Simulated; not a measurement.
TlBi2:

```
Bi Tl
1.0
     5.70866    0.00000    0.00000
    -2.85433    4.94385    0.00000
     0.00000    0.00000    3.39376
Bi Tl
2 1
Direct
  0.33333 0.66667 0.50000
  0.66667 0.33333 0.50000
  0.00000 0.00000 0.00000
```

The cell is a database's computed one.

Base run:

* Program: an electronic-structure code
* Functional: r2SCAN
* Potentials or basis: all-electron LAPW, scalar-relativistic
* Cutoff: 163 eV (chosen from the basis error)
* Basis error allowed: 0.002 eV/atom
* k mesh: 6 × 6 × 8
* Occupations: fermi-dirac, width 0.05 eV
* Spin: no spin polarisation

Its results: pressure 0.1 GPa.

Question: The run is repeated on the same cell with these changes: functional from r2SCAN to LDA. What comes out?

Answer: Pressure -3.2 GPa.

Cost: of two timed runs behind this (inputs of 3 atoms), the shorter took 21 s of wall time and the longer 25 s, on 2 threads of Arm Neoverse V2. The hosts were shared, so the times are rough. The program was a development build.
